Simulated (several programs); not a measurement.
Many methods on one cell: WO3 (P6/mmm)

A 12-atom cell of WO3 started from a crystallographic database, relaxed with r2SCAN in the unnamed code, was computed with several methods. The symmetry is P6/mmm (No. 191, hexagonal); a = 7.382 Å, c = 3.797 Å in the conventional setting, 14.93 Å³ an atom. W has 6 O at 1.90 Å; O has 2 W at 1.90 Å. Spin-unpolarised throughout; all numbers are computed.

```cif
data_structure
_symmetry_space_group_name_H-M 'P 1'
_symmetry_Int_Tables_number 1
_cell_length_a 7.3819
_cell_length_b 7.3819
_cell_length_c 3.7969
_cell_angle_alpha 90.000
_cell_angle_beta 90.000
_cell_angle_gamma 120.000
_cell_volume 179.18
loop_
_atom_site_label
_atom_site_type_symbol
_atom_site_fract_x
_atom_site_fract_y
_atom_site_fract_z
_atom_site_occupancy
W1 W 0.50000 0.00000 0.00000 1
W2 W 0.50000 0.50000 0.00000 1
W3 W 0.00000 0.50000 0.00000 1
O1 O 0.50000 0.00000 0.50000 1
O2 O 0.50000 0.50000 0.50000 1
O3 O 0.00000 0.50000 0.50000 1
O4 O 0.21424 0.42849 0.00000 1
O5 O 0.78576 0.21424 0.00000 1
O6 O 0.57151 0.78576 0.00000 1
O7 O 0.78576 0.57151 0.00000 1
O8 O 0.21424 0.78576 0.00000 1
O9 O 0.42849 0.21424 0.00000 1
```

Gaps and times are for a single point on this cell; volume and bulk modulus come from each method's own relaxation or energy curve at fixed shape, which is too stiff where a cell has free coordinates or axes. Times are rough, from shared hosts (Arm Neoverse N1; Arm Neoverse V2), and each method has its own mesh and cell size. A dagger marks a closed or tiny gap in a crystal that DFT finds insulating: a failure of the method or a wrong SCF state. A double dagger marks a value from a curve with shape and coordinates held. Gaps from k meshes are read at a limited set of points (mesh, symmetry points, PBE's band edges), so each method's own least gap may be somewhat smaller. Minimal bases can be far off for gaps. Times of the plane-wave ladder aren't listed, since it ran on unlike processors and cards. d marks a direct gap, i an indirect one (no mark: not told apart), a dash a value that wasn't computed or didn't pass its checks.

```csv
method,kind,gap (eV),own volume (Å³/atom),bulk modulus (GPa),atoms computed,processor time
PBEsol,semilocal,–,14.97,–,12,–
light PBE (260 eV and a coarse mesh),light plane-wave,0.72 i,–,–,12,4.9 s
PBE,semilocal,0.69 i,15.29,211‡,12,–
PBE/SZV (CP2K),small basis,overlap 0.29†,15.89‡,190‡,12,–
r2SCAN,semilocal,0.97 i,14.93,232‡,12,–
LDA,semilocal,0.57 i,14.71,–,12,–
PBE/DZVP (CP2K),small basis,0.56 i,15.06‡,212‡,12,–
PBE+SOC,semilocal,0.62 i,–,–,12,–
PBE0,hybrid,2.46 i,–,–,12,–
HSE06,hybrid,1.74 i,–,–,12,–
r2SCANh,hybrid,1.63 i,–,–,12,–
DDH-PBE0,hybrid,1.59 i,–,–,12,–
```

Against HSE06 (1.74 eV) and with closed or daggered gaps left aside, the nearest gap at the points sampled is that of r2SCANh (-0.11 eV) and the farthest that of PBE/DZVP (CP2K) (-1.18 eV). HSE06 is only a yardstick of convenience, and nearness to it can be luck.

Volumes against r2SCAN's: PBEsol +0.3 %, PBE +2.4 %, LDA -1.5 %.

Runs without a result: GLLB-SC (GPAW) (single point).

Only the rows marked +SOC include spin-orbit coupling.
